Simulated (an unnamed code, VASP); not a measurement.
# ScPd in two plane-wave programs

One calculation is typed for both programs; each brings its own data sets. How far apart do they land? The cell is taken from a series of runs on this material, whose earlier steps may have relaxed, scaled, displaced or heated it; both programs get it as it stands.

Main program and level: unnamed code; plane waves, with VASP 6.6.1 beside it; BLYP.

## 1. Set-up

It takes space group Pm-3m (No. 221, cubic). Conventional cell: a = 3.358 Å, b = 3.358 Å, c = 3.358 Å, α = 90.00°, β = 90.00°, γ = 90.00°. Sc has 8 Pd at 2.91 Å nearest. Pd has 8 Sc at 2.91 Å nearest. Farther neighbours are not listed.

Coordinates:

```
Sc Pd
1.0
     3.35792    0.00000    0.00000
     0.00000    3.35792    0.00000
     0.00000    0.00000    3.35792
Sc Pd
1 1
Direct
  0.50000 0.50000 0.50000
  0.00000 0.00000 0.00000
```

## 2. VASP: single point, BLYP

A single point takes one fixed geometry, so differences don't come from the geometry; what else differs is listed under the comparison.

Lines of VASP's logs that name or quote its potential files are left out.

Contents of INCAR:

```
PREC = Accurate
ENCUT = 520
EDIFF = 1E-6
ISMEAR = -5
SIGMA = 0.1
LREAL = False
LASPH = True
NELM = 60
ALGO = Fast
ISIF = 2
LWAVE = False
LCHARG = False
GGA = B5
ALDAX = 1.0
AGGAX = 1.0
AGGAC = 1.0
ALDAC = 0.0
NBANDS = 18
```

Contents of POSCAR:

```
ScPd
1.0
    3.3579152245      0.0000000000      0.0000000000
    0.0000000000      3.3579152245      0.0000000000
    0.0000000000      0.0000000000      3.3579152245
Sc Pd
1 1
Direct
    0.5000000000      0.5000000000      0.5000000000
    0.0000000000      0.0000000000      0.0000000000
```

Contents of KPOINTS:

```
Automatic mesh
0
Gamma
  10 10 10
```

Potentials, in the order of the species: Sc_sv and Pd (PBE family, release 64).

The run is started by

```
mpirun -np 1 vasp_std > vasp.out
```

Numbers of over 12 decimals in the logs are rounded to 6 here.

Log:

```text
[banner, memory and clock lines left out]
POSCAR found type information on POSCAR ScPd
 POSCAR found :  2 types and       2 ions
|                                                                             |
|                                                                             |
|     You enforced a specific xc type in the INCAR file but a different       |
|     [... a line on the potential file left out ...]
|     I HOPE YOU KNOW WHAT YOU ARE DOING!                                     |
|                                                                             |

 LDA part: xc-table for (Slater(with rela. corr.)+VWN5), standard interpolation
 POSCAR, INCAR and KPOINTS ok, starting setup
 FFT: planning ... GRIDC
 FFT: planning ... GRID_SOFT
 FFT: planning ... GRID
 WAVECAR not read
 entering main loop
N       E                     dE             d eps       ncg     rms          rms(c)
DAV:   1     0.204392499849E+03    0.20439E+03   -0.10075E+04  2016   0.118E+03
DAV:   2    -0.315294304547E+01   -0.20755E+03   -0.20058E+03  2058   0.360E+02
DAV:   3    -0.127852384567E+02   -0.96323E+01   -0.93605E+01  2470   0.885E+01
DAV:   4    -0.130340234183E+02   -0.24878E+00   -0.24727E+00  2754   0.140E+01
DAV:   5    -0.130403979437E+02   -0.63745E-02   -0.63690E-02  2658   0.200E+00    0.724E+00
RMM:   6    -0.117790778010E+02    0.12613E+01   -0.12762E+00  2111   0.121E+01    0.359E+00
RMM:   7    -0.116640755908E+02    0.11500E+00   -0.11811E+00  2316   0.830E+00    0.120E+00
RMM:   8    -0.116300342381E+02    0.34041E-01   -0.17672E-01  2503   0.376E+00    0.658E-01
RMM:   9    -0.116250779402E+02    0.49563E-02   -0.34344E-02  2294   0.236E+00    0.380E-01
RMM:  10    -0.116251631186E+02   -0.85178E-04   -0.67710E-03  2668   0.789E-01    0.120E-01
RMM:  11    -0.116247871585E+02    0.37596E-03   -0.14151E-03  2770   0.336E-01    0.777E-02
RMM:  12    -0.116248074147E+02   -0.20256E-04   -0.39897E-04  2544   0.164E-01    0.260E-02
RMM:  13    -0.116248162509E+02   -0.88362E-05   -0.12002E-04  2619   0.109E-01    0.184E-02
RMM:  14    -0.116248142266E+02    0.20243E-05   -0.28894E-05  2705   0.432E-02    0.992E-03
RMM:  15    -0.116248140348E+02    0.19184E-06   -0.67976E-06  2076   0.244E-02
   1 F= -.11624814E+02 E0= -.11624814E+02  d E =0.000000E+00
[... lines that VASP prints between these steps are left out, but for these:]
|                                                                             |
|           W    W    AA    RRRRR   N    N  II  N    N   GGGG   !!!           |
|           W    W   A  A   R    R  NN   N  II  NN   N  G    G  !!!           |
|           W    W  A    A  R    R  N N  N  II  N N  N  G       !!!           |
|           W WW W  AAAAAA  RRRRR   N  N N  II  N  N N  G  GGG   !            |
|           WW  WW  A    A  R   R   N   NN  II  N   NN  G    G                |
|           W    W  A    A  R    R  N    N  II  N    N   GGGG   !!!           |
|                                                                             |
|     Tetrahedron method does not include variations of the Fermi             |
|     occupations, so forces and stress will be inaccurate. We suggest        |
|     using a different smearing scheme ISMEAR = 1 or 2 for metals in         |
|     relaxations.                                                            |
|                                                                             |
```

From OUTCAR (step 2):

```text
 ion  position               nearest neighbor table
   1  0.500  0.500  0.500-   2 2.91   2 2.91   2 2.91   2 2.91   2 2.91   2 2.91   2 2.91   2 2.91

   2  0.000  0.000  0.000-   1 2.91   1 2.91   1 2.91   1 2.91   1 2.91   1 2.91   1 2.91   1 2.91

----------------------------------------------------------------------------------------

  volume of cell :      37.8625

  direct lattice vectors                    reciprocal lattice vectors
     3.357915225  0.000000000  0.000000000     0.297803826  0.000000000  0.000000000
     0.000000000  3.357915225  0.000000000     0.000000000  0.297803826  0.000000000
     0.000000000  0.000000000  3.357915225     0.000000000  0.000000000  0.297803826

 TETIRR: Found    492 inequivalent tetrahedra from     6000

 Following reciprocal coordinates:
            Coordinates               Weight
  0.000000  0.000000  0.000000      1.000000
  0.100000  0.000000  0.000000      6.000000
  0.200000  0.000000  0.000000      6.000000
  0.300000  0.000000  0.000000      6.000000
  0.400000  0.000000  0.000000      6.000000
  0.500000  0.000000  0.000000      3.000000
  0.100000  0.100000  0.000000     12.000000
  0.200000  0.100000  0.000000     24.000000
  0.300000  0.100000  0.000000     24.000000
  0.400000  0.100000  0.000000     24.000000
  0.500000  0.100000  0.000000     12.000000
  0.200000  0.200000  0.000000     12.000000
  0.300000  0.200000  0.000000     24.000000
  0.400000  0.200000  0.000000     24.000000
  0.500000  0.200000  0.000000     12.000000
  0.300000  0.300000  0.000000     12.000000
  0.400000  0.300000  0.000000     24.000000
  0.500000  0.300000  0.000000     12.000000
  0.400000  0.400000  0.000000     12.000000
  0.500000  0.400000  0.000000     12.000000
  0.500000  0.500000  0.000000      3.000000
  0.100000  0.100000  0.100000      8.000000
  0.200000  0.100000  0.100000     24.000000
  0.300000  0.100000  0.100000     24.000000
 [... further k-points ...]
   k-points           NKPTS =     56   k-points in BZ     NKDIM =     56   number of bands    NBANDS=     18
[...]
13       8.5257      0.00000
     14       8.9218      0.00000
     15       9.8715      0.00000
     16      11.8508      0.00000
     17      14.8953      0.00000
     18      18.1187      0.00000

 k-point    14 :       0.4000    0.2000    0.0000
  band No.  band energies     occupation
      1     -42.7553      2.00000
      2     -21.5832      2.00000
      3     -21.4851      2.00000
      4     -21.4273      2.00000
      5       2.9616      2.00000
      6       3.4317      2.00000
      7       3.8887      2.00000
      8       4.0984      2.00000
      9       4.3934      2.00000
     10       4.9722      2.00000
     11       7.0819      1.50933
     12       7.9066      0.00000
     13       8.5695      0.00000
     14       8.9189      0.00000
     15       9.7569      0.00000
     16      11.0034      0.00000
     17      15.9533      0.00000
     18      18.6699      0.00000

 k-point    15 :       0.5000    0.2000    0.0000
  band No.  band energies     occupation
      1     -42.7539      2.00000
      2     -21.5982      2.00000
      3     -21.4836      2.00000
      4     -21.4261      2.00000
      5       3.1408      2.00000
      6       3.4029      2.00000
      7       3.9031      2.00000
      8       4.0803      2.00000
      9       4.3575      2.00000
     10       5.7174      2.00000
     11       6.3098      2.05732
     12       7.8696      0.00000
     13       8.5601      0.00000
     14       8.9364      0.00000
     15       9.6973      0.00000
     16      10.7643      0.00000
     17      16.7534      0.00000
     18      17.7628      0.00000

 k-point    16 :       0.3000    0.3000    0.0000
  band No.  band energies     occupation
      1     -42.7546      2.00000
      2     -21.5406      2.00000
      3     -21.5334      2.00000
      4     -21.4260      2.00000
      5       2.7815      2.00000
      6       3.3172      2.00000
      7       4.0370      2.00000
      8       4.1768      2.00000
      9       4.2977      2.00000
     10       4.6530      2.00000
     11       7.7316     -0.08293
     12       8.2536      0.00000
     13       8.3643      0.00000
     14       9.0917      0.00000
     15       9.9042      0.00000
     16      11.7069      0.00000
     17      14.1939      0.00000
     18      18.4553      0.00000

 [... further k-points ...]

------------------------ aborting loop because EDIFF is reached ----------------------------------------

  FORCE on cell =-STRESS in cart. coord.  units (eV):
  Direction    XX          YY          ZZ          XY          YZ          ZX
  --------------------------------------------------------------------------------------
  augment   103.62814   103.62814   103.62814     0.00000    -0.00000     0.00000
  -------------------------------------------------------------------------------------
  Total        0.0396230      0.0396230      0.0396230     -0.0000000      0.0000000     -0.0000000
  in kB        1.6766747      1.6766747      1.6766747     -0.0000000      0.0000000     -0.0000000
  external PRESSURE =       1.6766747 kB  Pullay stress =       0.0000000 kB

 VOLUME and BASIS-vectors are now :
 -----------------------------------------------------------------------------
  energy-cutoff  :      520.00
  volume of cell :       37.86
      direct lattice vectors                 reciprocal lattice vectors
     3.357915225  0.000000000  0.000000000     0.297803826  0.000000000  0.000000000
     0.000000000  3.357915225  0.000000000     0.000000000  0.297803826  0.000000000
     0.000000000  0.000000000  3.357915225     0.000000000  0.000000000  0.297803826

 POSITION                                       TOTAL-FORCE (eV/Angst)
 -----------------------------------------------------------------------------------
      1.67896      1.67896      1.67896         0.000000      0.000000      0.000000
      0.00000      0.00000      0.00000         0.000000      0.000000      0.000000
 -----------------------------------------------------------------------------------
    total drift:                                0.000000      0.000000      0.000000

  FREE ENERGIE OF THE ION-ELECTRON SYSTEM (eV)
  ---------------------------------------------------
  free  energy   TOTEN  =       -11.6248140348 eV

  energy  without entropy=      -11.6248140348  energy(sigma->0) =      -11.62481403

[... 8 further parts left out ...]
```

With tetrahedra the forces and stress of a metal are not exact derivatives of the energy.

## 3. The unnamed code: single point, BLYP

The unnamed code runs on its default PAW (the set named soft_2) files.

The same cell, functional (in two slightly different forms), mesh and smearing now go to the unnamed code.

Contents of input.yaml:

```yaml
crystal:
  lattice:
    - [3.3579152245, 0.0, 0.0]
    - [0.0, 3.3579152245, 0.0]
    - [0.0, 0.0, 3.3579152245]
  atoms:
    - { symbol: Sc, position: [0.5, 0.5, 0.5] }
    - { symbol: Pd, position: [0.0, 0.0, 0.0] }
kpoints:
  mp_grid: { grid: [10, 10, 10] }
hamiltonian:
  xc: blyp
scf:
  occupations: { method: tetrahedron }
output:
  forces: true
  eigenvalues: true
  stress: true
basis:
  ecutwfc: 420.0
```

The run is started by

```
dft run input.yaml --threads 4 --pin off --max-ram 8192MiB --backend cpu --events-out ev --progress --plain --runs-dir out
```

Log:

```text
Warning: output.forces, output.stress, relax.cell or npt_langevin: where a Kohn–Sham band that disperses or a degenerate level is filled in part under the method tetrahedron, the forces or the stress that this run publishes need not agree with its energy (scf.occupations.method in the input reference, under Limitations); prefer a smearing scheme for the forces or the stress
Engine: dft, aarch64-unknown-linux-gnu
Pseudopotentials: kind: paw
Pseudopotential: Sc, paw, valence charge 11, recommended cutoff 420 eV (normal), Sc.paw
Pseudopotential: Pd, paw, valence charge 18, recommended cutoff 420 eV (normal), Pd.paw
Functional definition: BLYP
  parameter beta = 0.0042
  parameter a = 0.04918
  parameter b = 0.132
  parameter c = 0.2533
  parameter d = 0.349
  exchange = b88_x(beta = beta)
  correlation = lyp_c(a = a, b = b, c = c, d = d)
Crystal: 2 atoms, lattice volume = 37.862 Å³
Basis set: ecut = 420 eV, 739 PW (Γ), exchange–correlation on 48×48×48 points (8 copies of the dense FFT grid, shifted against one another)
Bands: 19, of which v1, the nominal top of the filled ones, is band 15 counted from 1 (14 counted from 0)
Symmetry: 48 space group operations
Space group: Pm-3m (ITA 221), of the structure as read, at distance tolerance 3.4e-5 Å
k-points: 56 of 1000
Non-local potential: Sc, projectors of the file, l = 0: 3, l = 1: 2, l = 2: 3, l = 3: 1
Non-local potential: Pd, projectors of the file, l = 0: 2, l = 1: 2, l = 2: 2, l = 3: 1
PAW form: soft (Blöchl's): semilocal exchange-correlation on the pseudo side does not see the compensation charge
PAW frozen core: Sc, regenerated for the run's functional, and the local potential with it (the file was generated under x = pbe(κ = 0.804, μ = 0.219515), c = pbe(β = 0.066725))
PAW frozen core: Pd, regenerated for the run's functional, and the local potential with it (the file was generated under x = pbe(κ = 0.804, μ = 0.219515), c = pbe(β = 0.066725))
PAW one-centre angular grid: Sc, 590 points (default); XC on 64 Gauss nodes
PAW one-centre angular grid: Pd, 590 points (default); XC on 64 Gauss nodes
Initial density: superposition of atomic densities (neutral atoms: chi_scale 0, normalization atom), corrected by the library's trained network
Initial wavefunctions: pseudopotential atomic-orbital guess
Functional: x = b88, c = lyp
SCF iter   1: F=—  HF=-9131.304914 eV  |F-HF|=—  |Δ(HF+E_count)|=         —  Δρ=8.87e-3  dr2=3.37e-2  ethr=1.77e-3  ⟨swp⟩=5.6  Hψ=4456  notcnv=0
preconditioner: auto → none  [metal: no gap  n_scr=6 (ndim 8)  ℏωp=21.8 eV  f_vac=0.000  sad-step TF]
SCF iter   2: F=—  HF=-9131.301095 eV  |F-HF|=—  |Δ(HF+E_count)|=   3.82e-3  Δρ=4.59e-3  dr2=5.96e-3  ethr=1.16e-4  ⟨swp⟩=2.1  Hψ=1757  notcnv=0  defer=11
SCF iter   3: F=—  HF=-9131.303201 eV  |F-HF|=—  |Δ(HF+E_count)|=   2.11e-3  Δρ=4.14e-3  dr2=1.13e-2  ethr=2.05e-5  ⟨swp⟩=2.0  Hψ=1882  notcnv=0  defer=11
SCF iter   4: F=—  HF=-9131.301833 eV  |F-HF|=—  |Δ(HF+E_count)|=   1.37e-3  Δρ=1.34e-3  dr2=6.37e-4  ethr=2.05e-5  ⟨swp⟩=2.0  Hψ=1658  notcnv=0  defer=11
SCF iter   5: F=—  HF=-9131.301916 eV  |F-HF|=—  |Δ(HF+E_count)|=   8.23e-5  Δρ=2.36e-4  dr2=2.07e-5  ethr=2.20e-6  ⟨swp⟩=2.2  Hψ=1569  notcnv=0  defer=11
SCF iter   6: F=—  HF=-9131.301932 eV  |F-HF|=—  |Δ(HF+E_count)|=   1.67e-5  Δρ=2.44e-5  dr2=1.98e-7  ethr=7.13e-8  ⟨swp⟩=2.0  Hψ=1658  notcnv=0  defer=11
SCF iter   7: F=-9131.301932 eV  HF=-9131.301932 eV  |F-HF|=1.86e-9  |Δ(HF+E_count)|=   2.45e-7  Δρ=4.59e-6  dr2=6.47e-9  ethr=3.45e-10  ⟨swp⟩=4.2  Hψ=3360  notcnv=0
SCF 1 converged in 7 iterations: F = -9131.301932 eV  dr2 = 6.47e-9
  greatest PAW one-centre occupation: 0.998 electrons in one spin orbital (limit 2), on the Pd atom at site 1 (counted from 0), in its partial waves of l = 0
SCF converged after 7 iterations
Stability not checked: this state was not tested for a lower state beside it, because cold or Methfessel-Paxton smearing, or corrected tetrahedra, fill the levels in a way that the test cannot read (fill_not_monotonic; see scf.lower_state_search)
Free energy (F): -9131.301932 eV
Harris-Foulkes:  -9131.301932 eV  (|F-HF|=1.86e-9)
Internal energy: -9131.301956 eV  (E = F + TS)
E sigma→0 (E₀):  -9131.301932 eV
Entropy (-TS):   0.000024 eV (0.012 meV/atom)
Fermi energy:    14.772769 eV
--- Per-component energies (eV) ---
  E_band       = -356.476955
  E_kinetic    = 776.098278
  E_local      = -2980.035883  (includes V_loc(G=0)·N_el)
  E_nonlocal   = 295.981283
  E_hartree    = 1165.075365
  E_xc         = -269.795093
  E_vxc        = -336.265682  (∫ρ·V_xc dr)
  E_paw        = -4730.645865  (= ΣΔE_a)
  E_vpaw       = -442.400908  (= ΣTr[D̂ρ^β])
  E_aug_tail   = 0.000197  (compensation charges beyond the density's cutoff)
  E_ewald      = -3388.084600
  E_core_change = 0.104364  (= ΣΔE_core)
  E_smearing   = 0.000024  (= −TS)
  E_closure    = -0.000000  (closes the sum)
  Σ components = -9131.301932   (vs F -9131.301932, Δ=0.00e0)
--- Forces (eV/Å), atoms counted from 1 ---
  atom   1  Sc     0.00000000     0.00000000     0.00000000
  atom   2  Pd    -0.00000000     0.00000000     0.00000000
  max |Σ_I F_I| component: 1.47e-29 eV/Å
--- Stress (GPa, compression-positive) ---
       -0.141584       0.000000       0.000000
        0.000000      -0.141584       0.000000
        0.000000       0.000000      -0.141584
  P = ⅓ Tr σ = -0.1416 GPa (-1.416 kbar)
--- Band table (eV; the first three rows and the last of 56) ---
  k-point 0: bands = [... 11 lower, 12.0197, 12.0197, 12.0197, 15.7826, 15.7826, 17.5482, 17.5482, 17.5482]
  k-point 1: bands = [... 11 lower, 11.9939, 11.9939, 12.0424, 15.7022, 15.8042, 17.3111, 17.3111, 17.5080]
  k-point 2: bands = [... 11 lower, 11.9276, 11.9276, 12.1033, 15.4840, 15.7891, 16.8094, 16.8094, 17.4018]
  k-point 55: bands = [... 11 lower, 12.8538, 12.8538, 13.7344, 13.7344, 13.7344, 17.9176, 17.9176, 19.7994]
```

Wall time 0.72 s (4 threads of Arm Neoverse V1, shared host); peak memory 0.34 GiB.

The run ends at a pressure of -0.14 GPa.

## 4. Differences

Known differences besides the potentials themselves: the data sets hold 29 valence electrons in the unnamed code (on its default PAW (the set named soft_2) files) and 21 in VASP; the cutoff is 420 eV in the unnamed code and 520 eV in VASP; the unnamed code makes its cores anew for this functional, VASP keeps those of its PBE data sets; VASP's log shows a relativistic correction to its local exchange, the unnamed code's none. Total energies have different zeros and are not compared.

Compared:

| quantity | unnamed code | VASP | difference |
| --- | --- | --- | --- |
| pressure (GPa) | -0.14 | 0.17 | -0.31 |

## 5. What came out

| Quantity | Value |
| --- | --- |
| difference in pressure (single point, BLYP) | -0.31 GPa |

**Reading.** The difference in pressure is -0.31 GPa (single point, BLYP), within the 1 GPa picked in this series as the mark of a large difference. The data sets hold unlike numbers of valence electrons (29 in the unnamed code and 21 in VASP), so part of the differences may come from the potentials. How closely two codes agree says nothing of how well the functional describes the real material.

[Lines on the potential files, build, host, timing and source positions are cut from VASP's logs without a mark.]

[Logs are printed without paths, hosts, clocks, repeated set-up lines and the standing remarks that a program may print on its own settings, such as how far it seeks lower states.]

[Hosts, paths, dates, database ids (printed as entryN), source tags and the programs' standing remarks are cut or masked in the printed files.]

[VASP runs that did not converge can be left out without a line of their own.]
